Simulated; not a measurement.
## Bi: the effect of functional

Bi:

```
Bi
1.0
     3.53451   -3.17380    0.00000
     3.53451    3.17380    0.00000
    -1.27682    0.00000    3.15452
Bi
2
Direct
  0.75306 0.75306 0.85738
  0.24694 0.24694 0.14262
```

This isn't the form of Bi at room conditions, which is rhombohedral.

The cell isn't the ideal one: volume scaled by 1.04.

Alike in all runs:

* Program: an electronic-structure code
* Task: single point
* Potentials or basis: all-electron LAPW, scalar-relativistic
* Cutoff: 184 eV (chosen from the basis error)
* Basis error allowed: 0.001 eV/atom
* k mesh: 6 × 6 × 9
* Occupations: fermi-dirac, width 0.05 eV
* Spin: no spin polarisation

```tsv
functional	pressure (GPa)	largest force (eV/Å)
LDA	?	?
PBEsol	-4.0	0.11
r2SCAN	-2.6	0.20
```

What does the run with functional LDA give?

Pressure -5.1 GPa; largest force 0.14 eV/Å.

Time and hardware: 3 timed runs behind this (inputs of 2 atoms) took 32 to 39 s of wall time each, on one thread of Intel Xeon at 2.7 GHz. The hosts were shared, so the times are rough. The program was a development build.
